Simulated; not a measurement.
The system is TiAs.

```xyz
4
Lattice="3.6802 0.0000 0.0000 -1.8401 3.1871 0.0000 0.0000 0.0000 6.0237" Properties=species:S:1:pos:R:3 pbc="T T T"
As    0.0000    2.1248    1.5059
As    1.8401    1.0624    4.5178
Ti    0.0000    0.0000    0.0000
Ti    0.0000    0.0000    3.0118
```

The cell is a database's computed one.

Below is the output of the program for this cell. Logs are shortened: lines on timing, memory, paths and dates and some standing lists are left out, and cuts for length are marked.

```text
Warning: RAYON_NUM_THREADS=2 ignored (pool sized by the plan → 2); use --threads N
Engine: dft, x86_64-unknown-linux-gnu
Pseudopotentials: kind: paw
Pseudopotential: As, paw, valence charge 15, recommended cutoff 420 eV (normal), As.paw
Pseudopotential: Ti, paw, valence charge 12, recommended cutoff 420 eV (normal), Ti.paw
Functional definition: SPW92
  exchange = slater_x
  correlation = pw_c
Crystal: 4 atoms, lattice volume = 70.653 Å³
Basis set: ecut = 420 eV, 1389 PW (Γ)
Bands: 33, of which v1, the nominal top of the filled ones, is band 27 counted from 1 (26 counted from 0)
Symmetry: 24 space group operations
Space group: P63/mmc (ITA 194), of the structure as read, at distance tolerance 4.1e-5 Å
k-points: 30 of 320
Non-local potential: As, projectors of the file, l = 0: 2, l = 1: 2, l = 2: 3, l = 3: 1
Non-local potential: Ti, projectors of the file, l = 0: 3, l = 1: 2, l = 2: 3, l = 3: 1
PAW form: soft (Blöchl's): semilocal exchange-correlation on the pseudo side does not see the compensation charge
PAW frozen core: As, regenerated for the run's functional, and the local potential with it (the file was generated under x = pbe(κ = 0.804, μ = 0.2195149727645171), c = pbe(β = 0.06672455060314922))
PAW frozen core: Ti, regenerated for the run's functional, and the local potential with it (the file was generated under x = pbe(κ = 0.804, μ = 0.2195149727645171), c = pbe(β = 0.06672455060314922))
PAW one-centre angular grid: As, 590 points (default); XC on 64 Gauss nodes
PAW one-centre angular grid: Ti, 590 points (default); XC on 64 Gauss nodes
Initial density: superposition of atomic densities (neutral atoms: chi_scale 0, normalization atom), corrected by the library's trained network
Initial wavefunctions: pseudopotential atomic-orbital guess
Functional: x = slater, c = lda
[... 72 lines left out ...]
  E_kinetic    = 760.517062
  E_local      = -4559.215517  (includes V_loc(G=0)·N_el)
  E_nonlocal   = -1305.930966
  E_hartree    = 2369.998568
  E_xc         = -356.112813
  E_vxc        = -408.846314  (∫ρ·V_xc dr)
  E_paw        = -5506.619166  (= ΣΔE_a)
  E_vpaw       = 108.833069  (= ΣTr[D̂ρ^β])
  E_aug_tail   = 0.000243  (compensation charges beyond the density's cutoff)
  E_ewald      = -5859.365109
  E_core_change = 4.802361  (= ΣΔE_core)
  E_smearing   = -0.033852  (= −TS)
  E_closure    = 0.000000  (closes the sum)
  Σ components = -14451.959191   (vs F -14451.959191, Δ=0.00e0)
--- Forces (eV/Å), atoms counted from 1 ---
  atom   1  As     0.00000000    -0.00000000     0.00000000
  atom   2  As     0.00000000     0.00000000     0.00000000
  atom   3  Ti     0.00000000    -0.00000000     0.00000000
  atom   4  Ti     0.00000000    -0.00000000     0.00000000
  max |Σ_I F_I| component: 1.37e-29 eV/Å
--- Stress (GPa, compression-positive) ---
       -0.036710      -0.000000       0.000000
        0.000000      -0.036710       0.000000
        0.000000       0.000000      -0.005285
  P = ⅓ Tr σ = -0.0262 GPa (-0.262 kbar)
--- Band table (eV; the first three rows and the last of 30) ---
  k-point 0: bands = ["-42.6381", "-42.6093", "-21.4810", "-21.4810", "-21.4725", "-21.4725", "-21.4624", "-21.4624", "-21.4570", "-21.4566", "-21.4509", "-21.4509", "-19.2772", "-19.2436", "-19.2436", "-19.2123", "-19.2123", "-18.9901", "0.8751", "3.0165", "7.7379", "11.1802", "11.1802", "12.5168", "13.8321", "13.8321", "13.9112", "13.9112", "14.6454", "15.1396", "15.1396", "15.5098", "15.5098"]
  k-point 1: bands = ["-42.6354", "-42.6121", "-21.4807", "-21.4807", "-21.4745", "-21.4745", "-21.4600", "-21.4600", "-21.4570", "-21.4566", "-21.4514", "-21.4514", "-19.2504", "-19.2407", "-19.2407", "-19.2153", "-19.2153", "-19.0181", "1.0194", "2.6986", "8.2648", "11.3255", "11.3255", "12.1662", "13.2992", "13.2992", "13.9357", "13.9357", "14.4956", "15.0035", "15.0035", "16.2301", "16.2301"]
  k-point 2: bands = ["-42.6282", "-42.6193", "-21.4797", "-21.4797", "-21.4776", "-21.4776", "-21.4568", "-21.4567", "-21.4562", "-21.4562", "-21.4531", "-21.4531", "-19.2329", "-19.2329", "-19.2232", "-19.2232", "-19.1795", "-19.0908", "1.4331", "2.0482", "9.5143", "10.9963", "11.7535", "11.7535", "12.4367", "12.4367", "14.2249", "14.2249", "14.6283", "14.6283", "14.7608", "15.5427", "17.4512"]
  k-point 29: bands = ["-42.6199", "-42.6113", "-21.4864", "-21.4850", "-21.4800", "-21.4781", "-21.4537", "-21.4524", "-21.4518", "-21.4495", "-21.4478", "-21.4474", "-19.3183", "-19.3031", "-19.2870", "-19.2715", "-19.1419", "-19.0577", "3.2378", "3.2471", "8.9080", "9.0982", "10.1113", "10.6413", "11.0858", "11.0893", "14.0526", "14.1286", "15.0575", "15.4224", "15.5849", "15.8673", "16.0607"]
--- Relaxed structure (4 steps of the walk, 4 accepted, 1 SCFs on fresh bases) ---
  F+E_penalty+E_count = -14451.95919118 eV   max|allowed force component| = 3.238e-17 eV/Å   (the final SCF, on the basis selected at the relaxed cell)
  cell:  # Å, volume = 66.5339 Å³
    - [3.561922620033243, 0.0, 0.0]
    - [-1.7809613100166215, 3.0847154752632147, 0.0]
    - [0.0, 0.0, 6.055403634353471]
  atoms:
    - { symbol: As, position: [0.33333333333333337, 0.6666666666666669, 0.25] }
    - { symbol: As, position: [0.6666666666666667, 0.33333333333333337, 0.75] }
    - { symbol: Ti, position: [-8.686542765717486e-34, -1.1566341810703582e-35, -5.328785969294532e-36] }
    - { symbol: Ti, position: [-8.468226803848066e-34, 3.1551721538041484e-35, 0.5] }
```

Question: Write the input and the command behind it.

Answer: Relaxation of cell and atoms with LDA, no spin polarisation. The files as run (others can give the same):

input.yaml
```yaml
crystal:
  lattice:
    - [3.6801875022, 0.0, 0.0]
    - [-1.8400937511, 3.1871358676, 0.0]
    - [0.0, 0.0, 6.02366704]
  atoms:
    - { symbol: As, position: [0.3333333333, 0.6666666667, 0.25] }
    - { symbol: As, position: [0.6666666667, 0.3333333333, 0.75] }
    - { symbol: Ti, position: [0.0, 0.0, 0.0] }
    - { symbol: Ti, position: [0.0, 0.0, 0.5] }
hamiltonian:
  xc: lda
  pseudopotentials: { kind: paw }
kpoints:
  mp_grid: { grid: [8, 8, 5] }
scf:
  occupations: { method: fermi_dirac, width: 0.05 }
output:
  forces: true
  stress: true
  eigenvalues: true
relax:
  f_tol: 0.01
  max_steps: 40
  cell: { stress_tol: 0.05 }
```

Potentials or basis: built-in PAW.
Run with:
```console
$ dft run input.yaml --threads 2 --pin off --max-ram 5632MiB --backend cpu --events-out ev --progress --plain --runs-dir out
```

Caveat: the plane-wave basis is chosen anew once the cell has moved, so the energies of steps on either side of that aren't comparable; the PAW data sets come from PBE, with cores solved anew for the run's functional, which leaves a small shift of forces and pressure.

Cost: the LDA cell relaxation behind this (4 atoms in its input) took 9.2 s (wall time) on 2 threads of AMD EPYC 7R43 (Zen 3), with a peak memory of 0.44 GiB. The host was shared with other jobs. The program was a development build.
